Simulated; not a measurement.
Input file:

```yaml
crystal:
  lattice:
    - [-3.7106617028, 3.7158680482, 2.8576328593]
    - [3.7106617028, -3.7158680482, 2.8576328593]
    - [3.7106617028, 3.7158680482, -2.8576328593]
  atoms:
    - { symbol: Pb, position: [0.15965722, 0.15955745, 0.31921467] }
    - { symbol: Pb, position: [0.65965722, 0.34044255, 9.977e-05] }
    - { symbol: Pb, position: [0.34034278, 0.65955745, 0.99990023] }
    - { symbol: Pb, position: [0.84034278, 0.84044255, 0.68078533] }
    - { symbol: Au, position: [0.75, 0.25, 0.5] }
    - { symbol: Au, position: [0.25, 0.75, 0.5] }
basis:
  ecutwfc: 420
kpoints:
  mp_grid: { grid: [8, 8, 8] }
hamiltonian:
  xc: pbe
scf:
  occupations: { method: gaussian, width: 0.1 }
output:
  forces: true
  stress: true
  eigenvalues: true
  populations: true
```

It can be run as
```bash
dft run input.yaml --threads 1 --pin off --backend cpu --events-out ev --progress --plain --runs-dir out  # memory cap (--max-ram) not shown
```

Computed with an electronic-structure code, DFT PBE, scalar-relativistic, plane waves, PAW.

Part of what the program printed, abridged (iterations and final results):

```
SCF iter   1: F=—  HF=-73924.820341 eV  |F-HF|=—  |Δ(HF+E_count)|=         —  Δρ=1.54e-3  dr2=9.03e-3  ethr=1.77e-3  ⟨swp⟩=9.2  Hψ=24366  notcnv=0  defer=36
SCF iter   2: F=—  HF=-73924.821402 eV  |F-HF|=—  |Δ(HF+E_count)|=   1.06e-3  Δρ=8.82e-4  dr2=3.17e-3  ethr=9.61e-6  ⟨swp⟩=2.4  Hψ=9456  notcnv=0  defer=45
SCF iter   3: F=—  HF=-73924.821112 eV  |F-HF|=—  |Δ(HF+E_count)|=   2.90e-4  Δρ=3.29e-4  dr2=6.65e-4  ethr=3.37e-6  ⟨swp⟩=1.9  Hψ=5558  notcnv=0  defer=45
SCF iter   4: F=—  HF=-73924.820989 eV  |F-HF|=—  |Δ(HF+E_count)|=   1.24e-4  Δρ=1.07e-4  dr2=2.78e-5  ethr=7.08e-7  ⟨swp⟩=2.0  Hψ=6298  notcnv=0  defer=45
SCF iter   5: F=—  HF=-73924.820989 eV  |F-HF|=—  |Δ(HF+E_count)|=   2.30e-7  Δρ=3.18e-5  dr2=2.86e-6  ethr=2.96e-8  ⟨swp⟩=2.0  Hψ=6943  notcnv=0  defer=45
SCF iter   6: F=—  HF=-73924.820989 eV  |F-HF|=—  |Δ(HF+E_count)|=   3.86e-7  Δρ=7.58e-6  dr2=1.61e-7  ethr=3.04e-9  ⟨swp⟩=2.5  Hψ=8900  notcnv=0  defer=45
SCF iter   7: F=-73924.820989 eV  HF=-73924.820989 eV  |F-HF|=2.62e-9  |Δ(HF+E_count)|=   3.08e-8  Δρ=2.16e-6  dr2=9.13e-9  ethr=1.06e-10  ⟨swp⟩=10.4  Hψ=23469  notcnv=0
SCF 1 converged in 7 iterations: F = -73924.820989 eV  dr2 = 9.13e-9
SCF converged after 7 iterations
Free energy (F): -73924.820989 eV
Harris-Foulkes:  -73924.820989 eV  (|F-HF|=2.62e-9)
Internal energy: -73924.808962 eV  (E = F + TS)
E sigma→0 (E₀):  -73924.814975 eV
Entropy (-TS):   -0.012026 eV (-2.004 meV/atom)
Fermi energy:    12.798990 eV
--- Per-component energies (eV) ---
  E_band       = -755.658094
  E_kinetic    = 2365.699965
  E_local      = -9176.371173  (includes V_loc(G=0)·N_el)
  E_nonlocal   = 1544.910132
  E_hartree    = 3826.781238
  E_xc         = -1339.927254
  E_vxc        = -1081.404287  (∫ρ·V_xc dr)
  E_paw        = -61035.256269  (= ΣΔE_a)
  E_vpaw       = -2062.060573  (= ΣTr[D̂ρ^β])
  E_aug_tail   = 0.002899  (compensation charges beyond the density's cutoff)
  E_ewald      = -10110.648499
  E_smearing   = -0.012026  (= −TS)
--- Forces (eV/Å), atoms counted from 1 ---
  atom   1  Pb    -0.04838627    -0.04823137     0.00000000
  atom   2  Pb     0.04838627    -0.04823137     0.00000000
  atom   3  Pb    -0.04838627     0.04823137     0.00000000
  atom   4  Pb     0.04838627     0.04823137     0.00000000
  atom   5  Au     0.00000000     0.00000000     0.00000000
  atom   6  Au     0.00000000     0.00000000     0.00000000
--- Stress (GPa, compression-positive) ---
        1.603728       0.000000       0.000000
        0.000000       1.576727       0.000000
        0.000000       0.000000       1.951077
  P = ⅓ Tr σ = 1.7105 GPa (17.105 kbar)
--- Band table (eV; the first three rows and the last of 95) ---
  k-point 0: bands = ["-92.8219", "-92.8173", "-44.3310", "-44.2591", "-44.2590", "-44.2479", "-44.2478", "-44.2024", "-4.2175", "-4.1858", "-4.1710", "-4.1707", "-4.1588", "-4.1585", "-4.1549", "-4.1309", "-4.1230", "-4.1129", "-4.0704", "-4.0433", "-4.0430", "-4.0371", "-4.0271", "-4.0267", "-4.0013", "-4.0011", "-3.9960", "-3.9520", "1.4700", "4.5589", "5.4744", "5.4757", "6.8385", "8.1426", "8.1964", "8.2002", "8.4995", "8.8039", "8.8539", "9.3174", "9.5410", "9.5414", "9.8626", "11.3093", "11.3201", "11.3667", "11.3676", "11.5374", "11.8219", "12.9399", "14.1293", "14.5244", "16.2261", "16.3538", "16.3799", "19.6356", "21.1428"]
  k-point 1: bands = ["-92.8219", "-92.8173", "-44.3310", "-44.2591", "-44.2590", "-44.2479", "-44.2478", "-44.2024", "-4.2123", "-4.2090", "-4.1822", "-4.1663", "-4.1647", "-4.1596", "-4.1408", "-4.1284", "-4.1190", "-4.1027", "-4.0731", "-4.0607", "-4.0401", "-4.0276", "-4.0224", "-4.0169", "-4.0055", "-4.0046", "-3.9935", "-3.9510", "1.5588", "4.4762", "5.3582", "5.5093", "6.8145", "7.9139", "8.0587", "8.4212", "8.5240", "8.7516", "8.8400", "9.1894", "9.5368", "9.5464", "9.9883", "10.8261", "11.0491", "11.4480", "11.5395", "12.2000", "12.2504", "13.3480", "14.0401", "14.2755", "15.3414", "17.0773", "17.2955", "19.3826", "20.1921"]
  k-point 2: bands = ["-92.8219", "-92.8173", "-44.3310", "-44.2591", "-44.2590", "-44.2479", "-44.2478", "-44.2024", "-4.2306", "-4.2124", "-4.1982", "-4.1657", "-4.1616", "-4.1560", "-4.1550", "-4.1202", "-4.1007", "-4.0833", "-4.0831", "-4.0759", "-4.0306", "-4.0301", "-4.0154", "-4.0128", "-4.0088", "-3.9955", "-3.9927", "-3.9480", "1.8219", "4.1347", "5.1596", "5.5985", "6.7840", "7.7013", "7.9336", "8.5525", "8.5642", "8.5899", "8.7604", "9.0499", "9.5250", "9.5503", "10.1938", "10.5607", "10.6114", "11.4354", "11.9453", "12.6231", "13.2168", "13.8816", "14.2151", "14.7702", "14.9292", "17.5379", "17.8883", "18.6546", "19.5398"]
  k-point 94: bands = ["-92.8219", "-92.8173", "-44.3311", "-44.2591", "-44.2590", "-44.2479", "-44.2478", "-44.2025", "-4.2744", "-4.2336", "-4.2260", "-4.1676", "-4.1411", "-4.1403", "-4.1299", "-4.1296", "-4.1036", "-4.1030", "-4.1029", "-4.0849", "-4.0517", "-4.0503", "-4.0141", "-3.9770", "-3.9669", "-3.9667", "-3.9495", "-3.9490", "3.7892", "3.7992", "3.8785", "5.1883", "5.9279", "7.4919", "7.4923", "7.6018", "7.7287", "8.3259", "8.4714", "8.8348", "8.9901", "9.5102", "9.5103", "11.3105", "11.9498", "13.9217", "14.1795", "14.1911", "14.7197", "15.1257", "15.1309", "15.9992", "16.3031", "16.3068", "17.4129", "18.0653", "19.1129"]
--- Löwdin populations: 6 sites ---
  site symbol q [e]
     0     Pb     14.1065
     1     Pb     14.1065
     2     Pb     14.1065
     3     Pb     14.1065
     4     Au     18.6147
     5     Au     18.6147
  spilling = 0.003665 (of n_electrons = 94.000000)
```

Self-consistency was reached.

Spin–orbit coupling is left out, which can shift energies with elements as heavy as these.

Timing: the PBE single point behind this (6 atoms in its input) took 60 s of wall time on one thread (processor not recorded). The program was a development build.
